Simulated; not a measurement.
WN: a run of the program with trial settings.

```yaml
crystal:
  lattice:
    - [2.8760344277, 0.0, 0.0]
    - [-1.4380172138, 2.4907188765, 0.0]
    - [0.0, 0.0, 2.908033]
  atoms:
    - { symbol: W, position: [0.0, 0.0, 0.5] }
    - { symbol: "N", position: [0.6666666667, 0.3333333333, 0.0] }
basis:
  ecutwfc: 190
kpoints:
  mp_grid: { grid: [6, 6, 6] }
hamiltonian:
  xc: pbe
  dispersion: d3bj
scf:
  occupations: { method: gaussian, width: 0.1 }
  mixing: { algorithm: broyden, beta: 0.04, preconditioner: ldos }
  initial_density: { chi_scale: 0, normalization: atom }
  max_iter: 59
output:
  forces: true
  stress: true
  eigenvalues: true
```

Command:

```bash
dft run input.yaml --threads 1 --pin off --max-ram 1331MiB --backend cpu --events-out ev --progress --plain --runs-dir out
```

Output, shortened (HF is the Harris–Foulkes energy, dr2 the density residual in eV):

```text
Warning: basis.ecutwfc = 190 eV is below the records' recommended 420 eV, and the density's cutoff is lower with it unless basis.ecutrho_ratio is high enough to keep the records' density cutoff: compare with a run at a higher cutoff
Pseudopotential: W, paw, valence charge 14, recommended cutoff 420 eV (normal)
Pseudopotential: N, paw, valence charge 5, recommended cutoff 420 eV (normal)
Crystal: 2 atoms, lattice volume = 20.831 Å³
Basis set: ecut = 190 eV, 145 PW (Γ), exchange–correlation on 30×30×30 points (8 copies of the dense FFT grid, shifted against one another)
Bands: 14, of which v1, the nominal top of the filled ones, is band 10 counted from 1 (9 counted from 0)
Symmetry: 12 space group operations
Space group: P-6m2 (ITA 187), of the structure as read, at distance tolerance 2.8e-5 Å
k-points: 28 of 216 (time reversal used)
Initial density: superposition of atomic densities
SCF iter   1: HF=-10762.026783 eV  Δρ=1.31e-1  dr2=3.17e0
SCF iter   2: HF=-10761.944455 eV  Δρ=1.25e-1  dr2=2.96e0  κ⁻¹=1.0e0(r=1)
SCF iter   3: HF=-10761.108681 eV  Δρ=4.74e-2  dr2=4.77e-1  κ⁻¹=2.6e-6(r=2)
SCF iter   4: HF=-10761.091804 eV  Δρ=4.07e-2  dr2=4.43e-1  κ⁻¹=9.6e-7(r=3)
   ...
SCF iter  15: HF=-10760.982247 eV  Δρ=3.32e-5  dr2=2.43e-7  κ⁻¹=2.6e-10(r=8)
SCF iter  16: HF=-10760.982247 eV  Δρ=2.22e-5  dr2=1.18e-7  κ⁻¹=1.3e-10(r=8)
SCF iter  17: F=-10760.982247 eV  HF=-10760.982247 eV  Δρ=3.01e-6  dr2=1.38e-9
the search or the solves at the SCF's close seem to have found levels that the self-consistency loop had missed (the run counts 1). By its estimate they hold under 1e-12 electrons; where the run keeps them, the occupations were computed again with them
SCF 1 converged in 17 iterations: F = -10760.982247 eV  dr2 = 1.38e-9
SCF converged after 17 iterations
Stability not checked: this state was not tested for a lower state beside it, because the mixer in use, unlike msr1, does not test its closes by its own steps (another_mixer; see scf.mixing.algorithm and scf.lower_state_search)
Free energy (F): -10760.982247 eV
E sigma→0 (E₀):  -10760.977089 eV
Entropy (-TS):   -0.010316 eV (-5.158 meV/atom)
Fermi energy:    22.687003 eV
--- Forces (eV/Å), atoms counted from 1 ---
  atom   1  W      0.00000000     0.00000000     0.00000000
  atom   2  N      0.00000000    -0.00000000     0.00000000
--- Stress (GPa, compression-positive) ---
      -11.164873       0.000000       0.000000
        0.000000     -11.164873       0.000000
        0.000000       0.000000     -16.336853
  P = ⅓ Tr σ = -12.8889 GPa (-128.889 kbar)
```

The inputs are trials, many of them unsound on purpose. Their numbers show the effect of the settings and aren't properties of the material.

Wall time of the runs with 2 atoms in the input: PBE+D3(BJ) single point, 2.2 s; PBE single point, 2.3 s. They ran on one thread (processor not recorded). This isn't a like-for-like benchmark. The program was a development build.
